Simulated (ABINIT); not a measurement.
Runs of ABINIT 10.8.3 (patched build) on BaC2. Symmetry: I4/mmm, No. 139, tetragonal system. The conventional cell has a = 4.407 Å, b = 4.407 Å, c = 7.269 Å, α = 90.00°, β = 90.00°, γ = 90.00°. Ba (site symmetry 4/mmm) is surrounded by 10 C at 3.00 to 3.18 Å. C (site symmetry 4mm) is surrounded by 1 C at 1.26 Å. The cell comes from a database or a generator and needn't be the stable form of this composition.

```tsv
task	level	potentials or basis	cell	k mesh	cutoff (eV)	fine-grid cutoff	cell freedom (optcell)	optimiser (ionmov)	cutoff smearing ecutsm (Ha)	force stop (Ha/bohr)	gap on the mesh (eV)	pressure (GPa)	largest force (eV/Å)
single point	LDA	PseudoDojo NC SR LDA v0.4.1 standard	cell relaxed	7 × 7 × 7	1116	-	-	-	-	-	1.28	0.0	-
positron lifetime	PBEsol	JTH PAW PBE v2.0	as given	6 × 6 × 6	381	761.919 eV	-	-	-	-	1.52	-	0.07
relaxation of cell and atoms	LDA	PseudoDojo NC SR LDA v0.4.1 standard	relaxed	7 × 7 × 7	1116	-	2	2	0.5	2e-05	1.28	0.0	-
positron lifetime	LDA	JTH PAW LDA v2.0	as given	6 × 6 × 6	381	761.919 eV	-	-	-	-	(a)	-	0.52
```

Alike in all rows: no spin polarisation; smearing fermi-dirac 0.05 eV.

Q: Estimate the missing entries.

A: (a) 1.46.

Caveats: spin-orbit coupling is left out, which moves the levels of the heavy elements; this set's barium file shifts pressures by 1 GPa against other sets (some runs); this release of the barium file is off (some runs); an odd mesh through Γ misses points on the zone boundary, where band edges often lie (some runs); this set's barium file shifts pressures by 1.5 GPa and gaps by 0.1 eV against other sets (some runs); the PAW basis is incomplete for the positron (some runs); the atomic spheres overlap (some runs).

A k mesh can miss the band edges, and the runs leave out spin-orbit coupling on Ba.

Time and hardware: 4 timed runs behind this (inputs of 3 atoms) took 15 s to 11 min of wall time each, on 1 to 4 threads or MPI ranks of various AMD EPYC and Arm Neoverse processors. Of these: LDA single point, 41 s on 4 MPI ranks; LDA cell relaxation, 11 min on 4 MPI ranks. Launch command of the longest: `mpirun --bind-to none -np 4 abinit run.abi > log 2>&1`. The times give a sense of scale, and aren't a controlled comparison. The hosts were shared with other jobs.
